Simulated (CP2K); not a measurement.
Runs of CP2K 2026.2 on K2Te. Symmetry: Fm-3m, No. 225, cubic system. Conventional cell: a = 8.152 Å, b = 8.152 Å, c = 8.152 Å, α = 90.00°, β = 90.00°, γ = 90.00°. Around Te (site symmetry m-3m) lie 8 K at 3.53 Å. K (site symmetry -43m) is surrounded by 4 Te at 3.53 Å. 

| level | potentials or basis | smearing | EPS_DEFAULT | NGRIDS | points a segment of the path (NPOINTS) | bands added on the path | CUTOFF of the grids | gap on the mesh (eV) | pressure (GPa) |
| --- | --- | --- | --- | --- | --- | --- | --- | --- | --- |
| PBEsol | POTENTIAL_UZH Te GTH-PBE-q6, K GTH-PBE-q9; TZVP-MOLOPT-PBE-GTH basis | fermi-dirac 0.0259 eV | 1.0E-10 | 5 | 10 | 2 | 450 Ry | 2.07 | (a) |
| TB-mBJ | POTENTIAL_UZH Te GTH-PBE-q6, K GTH-PBE-q9; TZVP-MOLOPT-PBE-GTH basis | fermi-dirac 0.0259 eV | 1.0E-9 | 4 | 6 | 2 | 675 Ry | 2.74 | - |
| r2SCAN | POTENTIAL_UZH Te GTH-SCAN-q6, K GTH-SCAN-q9; TZVP-MOLOPT-SCAN-GTH basis | fermi-dirac 0.01 eV | 1.0E-10 | 4 | 8 | 6 | 675 Ry | 2.56 | (b) |
| LDA | GTH_POTENTIALS Te GTH-PADE-q6, K GTH-PADE-q9; TZVP-MOLOPT-PBE-GTH basis | fermi-dirac 0.01 eV | 1.0E-9 | 5 | 8 | 6 | 450 Ry | 1.97 | -1.2 |

Alike in all rows: task band structure; no spin polarisation; cell as given; k mesh 6 × 6 × 6.

**Question.** Fill in the values left out.

**Answer.** (a) -0.1; (b) 0.2.

Caveats: spin-orbit coupling is left out, which moves the levels of the heavy elements; the basis of atomic orbitals isn't converged, which shifts pressures, moduli and gaps; the potentials were made for another functional, which shifts forces and pressure (some runs); this is a model potential without an energy functional, so only levels have meaning (some runs).

A k mesh can miss the band edges, and the runs leave out spin-orbit coupling on Te.

Wall time of the runs with 3 atoms in the input: LDA band structure, 36 s; PBEsol band structure, 40 s; r2SCAN band structure, 2.2 min; TB-mBJ band structure, 3.3 min. They ran on one thread of Intel Xeon 6975P-C (Granite Rapids). Launch command: `OMP_NUM_THREADS=1 cp2k.psmp -i k2te_bands.inp -o k2te_bands.out`. The times give a sense of scale, and aren't a controlled comparison. The hosts were shared, so the times are rough.
